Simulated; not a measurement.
## V₃Pt: checking an input

The cell (8 atoms) is V₃Pt as a measured crystal structure (space group Pm-3n). Source: COD entry 1523723; the sample's temperature and pressure aren't taken into account, and it need not be the stable phase.

All numbers below come from DFT, PBE, PAW, plane waves, scalar-relativistic.

```yaml
crystal:
  lattice:
    - [4.808, 0.0, 0.0]
    - [0.0, 4.808, 0.0]
    - [0.0, 0.0, 4.808]
  atoms:
    - { symbol: Pt, position: [0.0, 0.0, 0.0] }
    - { symbol: Pt, position: [0.5, 0.5, 0.5] }
    - { symbol: V, position: [0.25, 0.0, 0.5], spin: 2.0 }
    - { symbol: V, position: [0.5, 0.75, 0.0], spin: 2.0 }
    - { symbol: V, position: [0.75, 0.0, 0.5], spin: 2.0 }
    - { symbol: V, position: [0.5, 0.25, 0.0], spin: 2.0 }
    - { symbol: V, position: [0.0, 0.5, 0.75], spin: 2.0 }
    - { symbol: V, position: [0.0, 0.5, 0.25], spin: 2.0 }
magnetization:
  spin_polarized: true
hamiltonian:
  xc: pbe
  pseudopotentials: { kind: paw }
basis:
  ecutwfc: 420
kpoints:
  mp_grid: { grid: [5, 5, 5] }
scf:
  occupations: { method: fixed }
  lower_state_search: "off"
  max_iter: 60
output:
  forces: true
  stress: true
```

Only one magnetic start was run, with no search, so the state need not be the lowest.

The run was started with:
```sh
dft run input.yaml --threads 2 --pin off --max-ram 5120MiB --backend cpu --events-out ev --progress --plain --runs-dir out
```

Machine: 2 threads of Intel(R) Xeon(R) 6975P-C (Granite Rapids) (shared host).

Task: Does the program run this input?

Result: No, it refuses it: inconsistent input (scf.occupations.method, magnetization): a σ = 0 step fill (method: fixed, or a smearing width below the step floor) with no hard lock on the total moment puts the same N_el/2 bands in each spin channel, which gives a total moment of zero, but the starting moments sum to +12.0000 μB; make the starting moments (crystal.atoms[].spin / magnetization.per_species / magnetization.initial_magnetization) sum to zero, or set magnetization.spin_locking.lock_magnetization: hard with an even integer magnetization.initial_magnetization, or use a smearing method with a finite width, such as fermi_dirac

Task: What has to change?

Result: The setting at fault is “fixed occupations”: with Fermi–Dirac smearing of 0.1 eV and the automatic number of bands the same cell converges in 16 iterations, non-magnetic, no gap on the k-mesh. Changes that cure it: Fermi–Dirac smearing of 0.1 eV (16 iterations).
